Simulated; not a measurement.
**Mg₅Zn₂O₈: nudged elastic band, vacancy jump**

The calculation used DFT PBE, scalar-relativistic, plane waves, PAW. Settings: plane waves to 420 eV, k-mesh 6×6×4 (Γ-centred), Gaussian smearing 0.05 eV. No spin polarisation.

7 inner image(s), climbing off, force tolerance 0.05 eV/Å, at most 5 iterations, fixed cell. The cell carries a charge of -2 e on a uniform background, with no finite-size correction, so the barrier is rough in so small a cell.

Time: 14 min on 4 threads of Arm Neoverse V2, on a shared host, peak memory 3.9 GiB.

Command:
```bash
dft run input.yaml --threads 4 --pin off --max-ram 9216MiB --backend cpu --events-out ev --progress --plain --runs-dir out
```

Input:
```yaml
crystal:
  lattice:
    - [3.0238818416, -3.0238818416, 0.0]
    - [3.0238818416, 3.0238818416, 0.0]
    - [0.0, 0.0, 8.5446663102]
  atoms:
    - { symbol: Mg, position: [0.0, 0.5, 0.7317007395] }
    - { symbol: Mg, position: [0.5, 0.0, 0.7317007395] }
    - { symbol: Mg, position: [0.5, 0.5, 0.5] }
    - { symbol: Mg, position: [0.0, 0.5, 0.2682992605] }
    - { symbol: Mg, position: [0.5, 0.0, 0.2682992605] }
    - { symbol: Zn, position: [0.5, 0.5, 0.0] }
    - { symbol: Zn, position: [0.0, 0.0, 0.0] }
    - { symbol: O, position: [0.5, 0.5, 0.2521087907] }
    - { symbol: O, position: [0.0, 0.0, 0.2342344553] }
    - { symbol: O, position: [0.0, 0.5, 0.0] }
    - { symbol: O, position: [0.5, 0.0, 0.0] }
    - { symbol: O, position: [0.5, 0.5, 0.7478912093] }
    - { symbol: O, position: [0.0, 0.0, 0.7657655447] }
    - { symbol: O, position: [0.0, 0.5, 0.5] }
    - { symbol: O, position: [0.5, 0.0, 0.5] }
total_charge: -2
basis:
  ecutwfc: 420
kpoints:
  mp_grid: { grid: [6, 6, 4] }
hamiltonian:
  xc: pbe
scf:
  occupations: { method: gaussian, width: 0.05 }
output:
  forces: true
neb:
  images: 7
  f_tol: 0.05
  max_iterations: 5
  order_check: false
  final_atoms:
    - { symbol: Mg, position: [0.0, 0.5, 0.7317007454] }
    - { symbol: Mg, position: [0.5, 0.0, 0.7317007454] }
    - { symbol: Mg, position: [0.0, 0.0, 0.5] }
    - { symbol: Mg, position: [0.0, 0.5, 0.2682992546] }
    - { symbol: Mg, position: [0.5, 0.0, 0.2682992546] }
    - { symbol: Zn, position: [0.5, 0.5, 0.0] }
    - { symbol: Zn, position: [0.0, 0.0, 0.0] }
    - { symbol: O, position: [0.5, 0.5, 0.2342345135] }
    - { symbol: O, position: [0.0, 0.0, 0.2521087999] }
    - { symbol: O, position: [0.0, 0.5, 0.0] }
    - { symbol: O, position: [0.5, 0.0, 0.0] }
    - { symbol: O, position: [0.5, 0.5, 0.7657654865] }
    - { symbol: O, position: [0.0, 0.0, 0.7478912001] }
    - { symbol: O, position: [0.0, 0.5, 0.5] }
    - { symbol: O, position: [0.5, 0.0, 0.5] }
  climbing: false
```

Output (its end):
```
...
    - [0.0, 0.0, 8.5446663102]
  atoms:
    - { symbol: Mg, position: [-0.024229509521397935, 0.524229508913929, 0.7345981738965673] }
    - { symbol: Mg, position: [0.5242295088217221, -0.024229509568511998, 0.7345981739988744] }
    - { symbol: Mg, position: [0.2500000021325541, 0.25000000264630245, 0.5000000000595015] }
    - { symbol: Mg, position: [-0.02422950947624622, 0.5242295090236782, 0.2654018261242497] }
    - { symbol: Mg, position: [0.5242295087579502, -0.02422950964873624, 0.26540182597069895] }
    - { symbol: Zn, position: [0.48901606463558056, 0.489016064553371, 1.0451993720487709e-10] }
    - { symbol: Zn, position: [0.010983935095848468, 0.010983935224859943, -1.0895272653932067e-11] }
    - { symbol: O, position: [0.4867053000692735, 0.4867053000364079, 0.24211965047835957] }
    - { symbol: O, position: [0.01329469974350592, 0.013294699782342965, 0.24211965059923576] }
    - { symbol: O, position: [-0.01100256535564853, 0.5110025649331262, -4.4082001917441924e-11] }
    - { symbol: O, position: [0.5110025648918256, -0.011002565618434573, -2.0577156045367294e-11] }
    - { symbol: O, position: [0.4867052999426974, 0.4867052997520852, 0.7578803495267823] }
    - { symbol: O, position: [0.013294699720880569, 0.013294699643378217, 0.7578803493505878] }
    - { symbol: O, position: [-0.04168027849535033, 0.5416802798237945, 0.500000000036656] }
    - { symbol: O, position: [0.541680279036804, -0.04168027949759359, 0.4999999999295209] }
```

Self-consistency was reached.

Final band:

```csv
image,s (Å),ΔE (eV)
0,0.000,0.000
1,0.404,0.308
2,0.807,1.272
3,1.210,2.513
4,1.613,3.111
5,2.016,2.513
6,2.419,1.272
7,2.822,0.308
8,3.226,0.000
```

Highest image over the start 3.111 eV, over the end 3.111 eV. The order of the saddle wasn't checked, and a path that keeps a symmetry can read too high. Without a climbing image the barrier can read too low.

By iteration:

```csv
iteration,largest band force component (eV/Å),highest image (eV)
1,12.066,6.175
2,5.700,3.926
3,1.749,3.210
4,0.392,3.117
5,0.045,3.111
```

Images of the last band (Å, true forces in eV/Å):

```xyz
15
Lattice="3.024 -3.024 0.000 3.024 3.024 0.000 0.000 0.000 8.545" Properties=species:S:1:pos:R:3:forces:R:3 pbc="T T T" image=0 dE_eV=0.0000
Mg    1.512    1.512    6.252    0.000    0.000    0.015
Mg    1.512   -1.512    6.252    0.000    0.000    0.015
Mg    3.024    0.000    4.272    0.000    0.000    0.000
Mg    1.512    1.512    2.293    0.000    0.000   -0.015
Mg    1.512   -1.512    2.293    0.000    0.000   -0.015
Zn    3.024    0.000    0.000    0.000    0.000    0.000
Zn    0.000    0.000    0.000    0.000    0.000    0.000
O     3.024    0.000    2.154    0.000    0.000    0.010
O     0.000    0.000    2.001    0.000    0.000    0.013
O     1.512    1.512    0.000    0.000    0.000    0.000
O     1.512   -1.512    0.000    0.000    0.000    0.000
O     3.024    0.000    6.390    0.000    0.000   -0.010
O     0.000    0.000    6.543    0.000    0.000   -0.013
O     1.512    1.512    4.272    0.000    0.000    0.000
O     1.512   -1.512    4.272    0.000    0.000    0.000
15
Lattice="3.024 -3.024 0.000 3.024 3.024 0.000 0.000 0.000 8.545" Properties=species:S:1:pos:R:3:forces:R:3 pbc="T T T" image=1 dE_eV=0.3078
Mg    1.510    1.582    6.258   -0.080   -0.191   -0.031
Mg    1.510   -1.582    6.258   -0.080    0.191   -0.031
Mg    2.681    0.000    4.272    1.412    0.000    0.000
Mg    1.510    1.582    2.286   -0.080   -0.191    0.031
Mg    1.510   -1.582    2.286   -0.080    0.191    0.031
Zn    3.016    0.000    0.000   -0.026    0.000    0.000
Zn    0.072    0.000    0.000   -0.127    0.000    0.000
O     2.990    0.000    2.145   -0.043    0.000    0.065
O     0.040    0.000    2.007   -0.231    0.000   -0.047
O     1.539    1.549    0.000   -0.112   -0.095    0.000
O     1.539   -1.549    0.000   -0.112    0.095    0.000
O     2.990    0.000    6.400   -0.043    0.000   -0.065
O     0.040    0.000    6.538   -0.231    0.000    0.047
O     1.433    1.572    4.272   -0.084   -0.342    0.000
O     1.433   -1.572    4.272   -0.084    0.342    0.000
15
Lattice="3.024 -3.024 0.000 3.024 3.024 0.000 0.000 0.000 8.545" Properties=species:S:1:pos:R:3:forces:R:3 pbc="T T T" image=2 dE_eV=1.2723
Mg    1.514    1.628    6.268   -0.164   -0.179   -0.037
Mg    1.514   -1.628    6.268   -0.164    0.179   -0.037
Mg    2.303    0.000    4.272    2.774    0.000    0.000
Mg    1.514    1.628    2.277   -0.164   -0.179    0.037
Mg    1.514   -1.628    2.277   -0.164    0.179    0.037
Zn    2.997    0.000    0.000   -0.056    0.000    0.000
Zn    0.088    0.000    0.000   -0.096    0.000    0.000
O     2.965    0.000    2.122   -0.120    0.000    0.172
O     0.067    0.000    2.023   -0.297    0.000   -0.151
O     1.538    1.568    0.000   -0.119   -0.086    0.000
O     1.538   -1.568    0.000   -0.119    0.086    0.000
O     2.965    0.000    6.423   -0.120    0.000   -0.172
O     0.067    0.000    6.522   -0.297    0.000    0.151
O     1.426    1.659    4.272   -0.447   -0.543    0.000
O     1.426   -1.659    4.272   -0.447    0.543    0.000
15
Lattice="3.024 -3.024 0.000 3.024 3.024 0.000 0.000 0.000 8.545" Properties=species:S:1:pos:R:3:forces:R:3 pbc="T T T" image=3 dE_eV=2.5125
Mg    1.515    1.650    6.275   -0.135   -0.063    0.002
Mg    1.515   -1.650    6.275   -0.135    0.063    0.002
Mg    1.912    0.000    4.272    2.522    0.000    0.000
Mg    1.515    1.650    2.270   -0.135   -0.063   -0.002
Mg    1.515   -1.650    2.270   -0.135    0.063   -0.002
Zn    2.977    0.000    0.000   -0.063    0.000    0.000
Zn    0.082    0.000    0.000   -0.028    0.000    0.000
O     2.951    0.000    2.095   -0.149    0.000    0.155
O     0.079    0.000    2.045   -0.176    0.000   -0.155
O     1.527    1.576    0.000   -0.073   -0.050    0.000
O     1.527   -1.576    0.000   -0.073    0.050    0.000
O     2.951    0.000    6.450   -0.149    0.000   -0.155
O     0.079    0.000    6.500   -0.176    0.000    0.155
O     1.458    1.732    4.272   -0.547   -0.192    0.000
O     1.458   -1.732    4.272   -0.547    0.192    0.000
15
Lattice="3.024 -3.024 0.000 3.024 3.024 0.000 0.000 0.000 8.545" Properties=species:S:1:pos:R:3:forces:R:3 pbc="T T T" image=4 dE_eV=3.1111
Mg    1.512    1.658    6.277    0.000   -0.013    0.019
Mg    1.512   -1.658    6.277    0.000    0.013    0.019
Mg    1.512    0.000    4.272    0.000    0.000    0.000
Mg    1.512    1.658    2.268    0.000   -0.013   -0.019
Mg    1.512   -1.658    2.268    0.000    0.013   -0.019
Zn    2.957    0.000    0.000   -0.032    0.000    0.000
Zn    0.066    0.000    0.000    0.032    0.000    0.000
O     2.943    0.000    2.069   -0.025    0.000   -0.007
O     0.080    0.000    2.069    0.025    0.000   -0.007
O     1.512    1.578    0.000    0.000   -0.032    0.000
O     1.512   -1.578    0.000    0.000    0.032    0.000
O     2.943    0.000    6.476   -0.025    0.000    0.007
O     0.080    0.000    6.476    0.025    0.000    0.007
O     1.512    1.764    4.272    0.000    0.030    0.000
O     1.512   -1.764    4.272    0.000   -0.030    0.000
15
Lattice="3.024 -3.024 0.000 3.024 3.024 0.000 0.000 0.000 8.545" Properties=species:S:1:pos:R:3:forces:R:3 pbc="T T T" image=5 dE_eV=2.5125
Mg    1.509    1.650    6.275    0.135   -0.063    0.002
Mg    1.509   -1.650    6.275    0.135    0.063    0.002
Mg    1.112    0.000    4.272   -2.522    0.000    0.000
Mg    1.509    1.650    2.270    0.135   -0.063   -0.002
Mg    1.509   -1.650    2.270    0.135    0.063   -0.002
Zn    2.942    0.000    0.000    0.028    0.000    0.000
Zn    0.047    0.000    0.000    0.063    0.000    0.000
O     2.945    0.000    2.045    0.176    0.000   -0.155
O     0.073    0.000    2.095    0.149    0.000    0.155
O     1.497    1.576    0.000    0.073   -0.050    0.000
O     1.497   -1.576    0.000    0.073    0.050    0.000
O     2.945    0.000    6.500    0.176    0.000    0.155
O     0.073    0.000    6.450    0.149    0.000   -0.155
O     1.566    1.732    4.272    0.547   -0.192    0.000
O     1.566   -1.732    4.272    0.547    0.192    0.000
15
Lattice="3.024 -3.024 0.000 3.024 3.024 0.000 0.000 0.000 8.545" Properties=species:S:1:pos:R:3:forces:R:3 pbc="T T T" image=6 dE_eV=1.2723
Mg    1.510    1.628    6.268    0.164   -0.179   -0.037
Mg    1.510   -1.628    6.268    0.164    0.179   -0.037
Mg    0.720    0.000    4.272   -2.774    0.000    0.000
Mg    1.510    1.628    2.277    0.164   -0.179    0.037
Mg    1.510   -1.628    2.277    0.164    0.179    0.037
Zn    2.936    0.000    0.000    0.096    0.000    0.000
Zn    0.027    0.000    0.000    0.056    0.000    0.000
O     2.957    0.000    2.023    0.297    0.000   -0.151
O     0.059    0.000    2.122    0.120    0.000    0.172
O     1.486    1.568    0.000    0.119   -0.086    0.000
O     1.486   -1.568    0.000    0.119    0.086    0.000
O     2.957    0.000    6.522    0.297    0.000    0.151
O     0.059    0.000    6.423    0.120    0.000   -0.172
O     1.598    1.659    4.272    0.447   -0.543    0.000
O     1.598   -1.659    4.272    0.447    0.543    0.000
15
Lattice="3.024 -3.024 0.000 3.024 3.024 0.000 0.000 0.000 8.545" Properties=species:S:1:pos:R:3:forces:R:3 pbc="T T T" image=7 dE_eV=0.3078
Mg    1.513    1.582    6.258    0.080   -0.191   -0.031
Mg    1.513   -1.582    6.258    0.080    0.191   -0.031
Mg    0.343    0.000    4.272   -1.412    0.000    0.000
Mg    1.513    1.582    2.286    0.080   -0.191    0.031
Mg    1.513   -1.582    2.286    0.080    0.191    0.031
Zn    2.952    0.000    0.000    0.127    0.000    0.000
Zn    0.008    0.000    0.000    0.026    0.000    0.000
O     2.984    0.000    2.007    0.231    0.000   -0.047
O     0.034    0.000    2.145    0.043    0.000    0.065
O     1.485    1.549    0.000    0.112   -0.095    0.000
O     1.485   -1.549    0.000    0.112    0.095    0.000
O     2.984    0.000    6.538    0.231    0.000    0.047
O     0.034    0.000    6.400    0.043    0.000   -0.065
O     1.591    1.572    4.272    0.084   -0.342    0.000
O     1.591   -1.572    4.272    0.084    0.342    0.000
15
Lattice="3.024 -3.024 0.000 3.024 3.024 0.000 0.000 0.000 8.545" Properties=species:S:1:pos:R:3:forces:R:3 pbc="T T T" image=8 dE_eV=0.0000
Mg    1.512    1.512    6.252    0.000    0.000    0.015
Mg    1.512   -1.512    6.252    0.000    0.000    0.015
Mg    0.000    0.000    4.272    0.000    0.000    0.000
Mg    1.512    1.512    2.293    0.000    0.000   -0.015
Mg    1.512   -1.512    2.293    0.000    0.000   -0.015
Zn    3.024    0.000    0.000    0.000    0.000    0.000
Zn    0.000    0.000    0.000    0.000    0.000    0.000
O     3.024    0.000    2.001    0.000    0.000    0.013
O     0.000    0.000    2.154    0.000    0.000    0.010
O     1.512    1.512    0.000    0.000    0.000    0.000
O     1.512   -1.512    0.000    0.000    0.000    0.000
O     3.024    0.000    6.543    0.000    0.000   -0.013
O     0.000    0.000    6.390    0.000    0.000   -0.010
O     1.512    1.512    4.272    0.000    0.000    0.000
O     1.512   -1.512    4.272    0.000    0.000    0.000
```